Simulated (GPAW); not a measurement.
Runs of GPAW 26.7.0 on NbB2. It takes space group P6/mmm (No. 191, hexagonal). The conventional cell has a = 3.086 Å, b = 3.086 Å, c = 3.306 Å, α = 90.00°, β = 90.00°, γ = 120.00°. Nb (site symmetry 6/mmm) is surrounded by 12 B at 2.43 Å. Around B (site symmetry -6m2) lie 3 B at 1.78 Å. 

```csv
task,level,potentials or basis,cell,smearing,eigensolver,optimizer,fmax,max steps,convergence,gap on the mesh (eV),pressure (GPa),relaxed volume (Å³/atom)
relaxation of cell and atoms,BLYP+D4,"PAW data sets generated in the run's folder for this functional, pw",relaxed,fermi-dirac 0.05 eV,davidson,BFGS,0.01 eV/Å,60,density=1e-05 forces=0.0001,none,0.0,(a)
band structure,LDA,"PAW data sets generated in the run's folder for this functional, pw",as given,fermi-dirac 0.05 eV,-,-,-,-,-,-,(b),-
single point,PBEsol,"PAW data sets generated in the run's folder for this functional, pw",as given,gaussian 0.1 eV,-,-,-,-,-,none,-0.7,-
band structure,LDA,"the program's PAW data sets (release 1.2.1) made for this functional, other valence, pw",as given,fermi-dirac 0.05 eV,-,-,-,-,-,-,-1.2,-
relaxation of cell and atoms,LDA,"the program's PAW data sets (release 1.2.1) made for this functional, pw",relaxed,fermi-dirac 0.05 eV,-,LBFGS,0.01 eV/Å,40,density=1e-05 forces=0.0001,none,-0.1,8.89
```

Alike in all rows: no spin polarisation; k mesh 10 × 10 × 8; cutoff (eV) 800.

Task: Fill in the values left out.

Result: (a) 9.04; (b) -6.7.

Caveats: the real-space grid changes only in steps as the cell moves (some runs); pairwise dispersion overbinds metals, which lowers pressure and volume (some runs).

A k mesh can miss the band edges, and the runs leave out spin-orbit coupling on Nb.

A gap of «none» marks a metal or a gap under the smearing width.

Not every run made on this cell is shown here.

Wall-clock times with 3 atoms in the input: PBEsol single point, 36 s; LDA band structure (2 runs), 75 to 88 s each; LDA cell relaxation, 3.1 min; BLYP+D4 cell relaxation, 5.3 min. They ran on one thread of Arm Neoverse V1 or Arm Neoverse V2. This isn't a like-for-like benchmark. The hosts were shared with other jobs.
